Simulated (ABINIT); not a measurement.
Wanted: the native input for an ABINIT 10.8.3 (patched build) run.

* Task: equation of state
* Functional: PBE
* Potentials or basis: JTH PAW PBE v2.0
* Cutoff: 707 eV
* k mesh: 13 × 13 × 13
* Occupations: fermi-dirac, width 0.05 eV
* Spin: collinear spin, ferromagnetic start
* Starting moments: [3.0] μB
* Fine-grid cutoff: 1306.15 eV

Crystal: Fe.

```
CELL_PARAMETERS angstrom
-1.44300 1.44300 1.44300
1.44300 -1.44300 1.44300
1.44300 1.44300 -1.44300
ATOMIC_POSITIONS crystal
Fe 0.00000 0.00000 0.00000
```

These files were run (other wordings do the same):

run.abi

```
# Datasets: one volume each
ndtset 7
getwfk -1
scalecart1 3*0.9795861087
scalecart2 3*0.9864848297
scalecart3 3*0.9932883884
scalecart4 3*1.0000000000
scalecart5 3*1.0066227096
scalecart6 3*1.0131594038
scalecart7 3*1.0196128224

# Pseudopotentials
pp_dirpath "./"
pseudos "Fe.GGA_PBE-JTH.xml"

# Structure
acell 4.7230856957 4.7230856957 4.7230856957
rprim
    -0.5773502692     0.5773502692     0.5773502692
     0.5773502692    -0.5773502692     0.5773502692
     0.5773502692     0.5773502692    -0.5773502692
ntypat 1
znucl 26
natom 1
typat 1
xred
     0.0000000000     0.0000000000     0.0000000000

# Plane-wave basis
ecut 26.0
pawecutdg 48.0
pawxcdev 0

# k points
kptopt 1
ngkpt 13 13 13
nshiftk 1
shiftk 0.0 0.0 0.0

# Exchange and correlation
ixc 11

# Bands and occupations
nband 13
occopt 3
tsmear 0.00183747

# Spin
nsppol 2
spinat
     0.0000000000     0.0000000000     3.0000000000

# SCF cycle
nstep 100
tolvrs 1.0e-9

# Output
iomode 3
prtwf 1
prtden 0
prteig 0
prtebands 0
```

Potentials or basis: JTH PAW PBE v2.0.

Run with:

```sh
$ abinit run.abi > log 2>&1
```

It gave:

* Equilibrium volume: 11.28 Å³/atom (rough: see the caveat)
* Bulk modulus: 224 GPa (rough)

Caveat: pressures at fixed basis lie under the slope of the energies; the fit is doubtful: noisy points or a state that changes with volume; the minimum lies near or beyond the end of the volumes run.

It took 3.3 min on 1 thread of Arm Neoverse V2 (shared host), peak memory 0.16 GiB.
